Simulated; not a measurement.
## Response of ThP to small distortions

```
Th P
1.0
     0.00000    2.93372    2.93372
     2.93372    0.00000    2.93372
     2.93372    2.93372    0.00000
Th P
1 1
Direct
  0.50000 0.50000 0.50000
  0.00000 0.00000 0.00000
```

Atom numbers follow the list: Th1, P2.

Conventional cell: a = 5.867 Å, b = 5.867 Å, c = 5.867 Å, α = 90.00°, β = 90.00°, γ = 90.00°. Th (atom 1) has 6 P at 2.93 Å as nearest neighbours. Around P (atom 2) lie 6 Th at 2.93 Å.

The cell is the one relaxed in the Materials Project (mp-931), not relaxed further here; entries there can be hypothetical.

Spin–orbit coupling is left out, though it moves levels of the heavy atoms by tenths of an eV or more.

Theory: DFT, PBEsol, all-electron LAPW, scalar-relativistic.

Settings: a Γ-centred 11×11×11 k mesh, Fermi–Dirac smearing of 0.08 eV, basis error target 0.5 meV/atom, no spin polarisation.

The unchanged cell is at -3.73 GPa, so energy changes include a term −P ΔV where the volume moves.

In a metal, stresses and small energies carry noise from the k mesh.

x, y and z are the Cartesian axes of the cell as listed; fractional coordinates follow a strain, and an engineering shear is twice the off-diagonal strain component.

**Question.** One change gave: energy change +3 meV/atom; stress change (xx, yy, zz, yz, xz, xy) -1.09, -1.09, 2.37, 0.00, 0.00, 0.00 GPa, compression positive. Which change was it?
A. atom 2 (P) moved by (0.0566, 0.0566, 0.0000) Å
B. equal xy, yz and zx engineering shear strains of +4 %
C. z strained by -1 % at fixed volume

**Answer.** C. For equal xy, yz and zx engineering shear strains of +4 %: energy change +11 meV/atom; stress change (xx, yy, zz, yz, xz, xy) -0.02, -0.02, -0.02, -1.19, -1.19, -1.19 GPa, compression positive. For atom 2 (P) moved by (0.0566, 0.0566, 0.0000) Å: energy change +12 meV/atom; stress change (xx, yy, zz, yz, xz, xy) 0.32, 0.32, 0.00, 0.00, 0.00, -0.10 GPa, compression positive; change of the force on P2 (-0.419, -0.419, 0.000) eV/Å.

**Question.** What force constant does this one finite step give for P2 along its displacement (all its periodic images move with it)?

**Answer.** k = −ΔF·u/|u|² = 7.40 eV/Å², so the force pulls the atom back.

Cost: 4 timed runs behind this (inputs of 2 atoms) took 17 to 78 s of wall time each, on one thread (processor not recorded). The program was a development build.
